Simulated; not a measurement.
## Si3N4 with an N vacancy — gradients around a point defect

Defect: an N vacancy, cell charge +3, 55 atoms; a supercell of Si3N4 (space group P31c) built from a COD entry, with the ions relaxed around the defect (PBE).

```
Si N
1.0
    -3.88250    6.72469    5.62750
     7.76500    0.00000    5.62750
     3.88250    6.72469    0.00000
Si N
24 31
Direct
  0.87879 0.31161 0.19371
  0.38158 0.81062 0.70374
  0.84689 0.34320 0.56312
  0.35450 0.84140 0.07575
  0.02577 0.14981 0.51637
  0.55333 0.63646 0.93735
  0.56072 0.12958 0.95147
  0.05972 0.62682 0.45913
  0.58819 0.10299 0.32585
  0.08773 0.60790 0.82743
  0.38859 0.30348 0.18307
  0.88336 0.80453 0.68825
  0.54540 0.45274 0.71267
  0.01254 0.90949 0.22556
  0.57573 0.40897 0.33770
  0.08149 0.90657 0.83633
  0.86255 0.11742 0.96524
  0.36932 0.62365 0.46494
  0.22748 0.34561 0.89312
  0.69278 0.78674 0.47172
  0.16955 0.33130 0.57364
  0.65850 0.82583 0.08887
  0.86817 0.61593 0.21759
  0.37306 0.11510 0.71645
  0.49387 0.49411 0.50893
  0.99802 0.99861 0.00147
  0.24328 0.24433 0.75489
  0.74573 0.74598 0.25761
  0.48271 0.14985 0.18126
  0.98127 0.65170 0.68496
  0.89833 0.22975 0.42284
  0.39896 0.73294 0.93580
  0.78759 0.18203 0.15488
  0.28702 0.67257 0.67359
  0.65666 0.30895 0.73457
  0.15425 0.80925 0.24065
  0.50261 0.45884 0.15391
  0.00364 0.95692 0.65670
  0.92906 0.53755 0.41664
  0.42421 0.03873 0.92053
  0.05901 0.40657 0.98064
  0.55782 0.90610 0.48479
  0.21046 0.25491 0.39566
  0.70847 0.75337 0.90475
  0.61697 0.61905 0.70263
  0.27679 0.95785 0.72701
  0.77563 0.45619 0.22985
  0.45776 0.77645 0.22436
  0.96611 0.25192 0.69719
  0.37299 0.36681 0.94770
  0.86237 0.87090 0.45410
  0.20709 0.52584 0.48288
  0.70747 0.02417 0.97364
  0.02482 0.70871 0.97738
  0.52514 0.20860 0.47259
```

Sites (sets of like atoms) are named by element and the number of their first atom in this list.

The vacancy sits at fractional position (0.1377, 0.0923, 0.2169).

All values are calculated (DFT, PBE, plane waves and PAW, scalar-relativistic, 420 eV cutoff, Γ-centred 2×2×3 k-points, Fermi–Dirac smearing 0.01 eV, cell charge +3), not measured.

Conventions: |V_zz| ≥ |V_yy| ≥ |V_xx|, η = (V_xx − V_yy)/V_zz, C_Q = eQV_zz/h.

Moments used: Q(14N) = 20.44 mb. A dash for C_Q marks nuclei without such a moment.

The last gradient column comes from a run on the pure host: its own cell of 28 atoms at the same lattice, PBE, 4×4×5 k-points, ions relaxed with PBE. Small differences can come from the two k-meshes. Its pressure is 4 GPa.

Q: List the sites by distance from the defect with their parameters.

A: The run is not spin-polarised.

| site | atoms alike | distance (Å) | to the next image (Å) | V_zz (10²¹ V/m²) | η | C_Q (MHz) | V_zz (η) in the pure host |
| --- | --- | --- | --- | --- | --- | --- | --- |
| Si14 | 1 | 2.10 | 6.87 | 11.39 | 0.11 | – | 0.88 (0.73) |
| Si5 | 1 | 2.42 | 5.77 | 7.97 | 0.32 | – | 1.55 (0.98) |
| Si19 | 1 | 2.52 | 6.95 | 13.45 | 0.11 | – | 0.88 (0.73) |
| N36 | 1 | 2.65 | 6.96 | -4.10 | 0.20 | -2.03 | -4.57 (0.12) |
| N43 | 1 | 2.72 | 5.65 | -4.33 | 0.17 | -2.14 | -4.57 (0.12) |
| N38 | 1 | 2.81 | 5.61 | -4.15 | 0.22 | -2.05 | -4.57 (0.12) |
| N51 | 1 | 2.82 | 7.93 | -3.55 | 0.42 | -1.76 | -4.41 (0.11) |
| N31 | 1 | 2.86 | 7.06 | -4.15 | 0.25 | -2.05 | -3.81 (0.00) |
| N50 | 1 | 2.88 | 7.97 | -4.31 | 0.13 | -2.13 | -4.41 (0.11) |
| N45 | 1 | 5.60 | 5.67 | -4.05 | 0.15 | -2.00 | -4.41 (0.11) |
| Si15 | 1 | 5.80 | 5.82 | -0.92 | 0.23 | – | 0.88 (0.73) |

The nearest sites are listed, then the nearest (where missing) and the farthest of each element: 11 of 55 sites, with |V_zz| up to 5.17 on the others.

Against the pure host, among the host's own atoms, the gradient tensor moves most on Si19 at 2.52 Å, by 12.74 along its most changed direction (V_zz from 0.88 to 13.45); on Si15, the farthest listed (5.80 Å), it moves by 0.63. On Si14 and Si15 the largest value lies along another axis than in the host, so the two V_zz can't be compared directly.

The defect repeats with the cell of 55 atoms, so it feels its images. N45 and Si15 lie about as near to a second image as to the first, so V_zz and η there (zeros too) aren't those beside a lone defect. A uniform background compensates the cell's charge. The cell keeps the host's lattice, and with the defect in it the PBE pressure is 10 GPa (in a charged cell this depends on the convention for the mean potential).

Run times: of two timed runs behind this (inputs of 28 to 55 atoms), the shorter took 53 s of wall time and the longer 11 min, on 1 to 4 threads of Arm Neoverse V2 or Intel Xeon Platinum 8488C (Sapphire Rapids). Launch command of the longer: `dft run input.yaml --threads 1 --pin off --max-ram 3072MiB --backend cpu --events-out ev --progress --plain --runs-dir out`. The machines were shared with other jobs. The program was a development build.
